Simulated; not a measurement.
Cells of relaxed bulk TiRu (Pm-3m, 14.13 Å³/atom, gap on the mesh 0.00 eV) whose upper half is shifted onto another sublattice; atoms and the cell's height are relaxed. Energies are the mean of the cell's two boundaries over the bulk on a matched mesh.

These are results of an electronic-structure code, DFT PBEsol, scalar-relativistic, plane waves, PAW, not measurements.

Settings: cutoff 420 eV, Γ-centred mesh 12×12×2 on the computed 12-atom cell, Gaussian smearing of 0.10 eV; no spin polarisation.

Start ((001), species swapped):

```xyz
12
Lattice="3.0460 0.0000 0.0000 0.0000 3.0460 0.0000 0.0000 0.0000 18.2758" Properties=species:S:1:pos:R:3 pbc="T T T"
Ti    1.5230    1.5230    1.5230
Ru    0.0000    0.0000    0.0000
Ti    1.5230    1.5230    4.5690
Ru    0.0000    0.0000    3.0460
Ti    1.5230    1.5230    7.6149
Ru    0.0000    0.0000    6.0919
Ru    1.5230    1.5230   10.6609
Ti    0.0000    0.0000    9.1379
Ru    1.5230    1.5230   13.7069
Ti    0.0000    0.0000   12.1839
Ru    1.5230    1.5230   16.7529
Ti    0.0000    0.0000   15.2299
```

**Question.** Give the relaxed structure and its energy.

**Answer.** The free energy falls by 32 meV/atom.

* boundary energy (mJ/m²): 1920
* boundary energy on a denser mesh (mJ/m²): 1903
* excess width (Å): 0.09
* gap on the mesh (eV): 0
* denser mesh: 21×21×4

Relaxed structure:
```xyz
12
Lattice="3.0460 0.0000 0.0000 0.0000 3.0460 0.0000 0.0000 0.0000 18.4657" Properties=species:S:1:pos:R:3 pbc="T T T"
Ti    1.5230    1.5230    1.4961
Ru    0.0000    0.0000    0.1183
Ti    1.5230    1.5230    4.5616
Ru    0.0000    0.0000    3.0795
Ti    1.5230    1.5230    7.5918
Ru    0.0000    0.0000    6.1185
Ru    1.5230    1.5230   10.8084
Ti    0.0000    0.0000    9.3351
Ru    1.5230    1.5230   13.8474
Ti    0.0000    0.0000   12.3653
Ru    1.5230    1.5230   16.8086
Ti    0.0000    0.0000   15.4308
```

Small energy differences in metals hang on the k mesh (about 10 mJ/m² or 1 to 2 meV/atom on the mesh of the relaxation).

Time: 3.6 min on 2 threads of Intel(R) Xeon(R) Platinum 8375C CPU @ 2.90GHz (Ice Lake), with other jobs on the host, peak memory 1.1 GiB.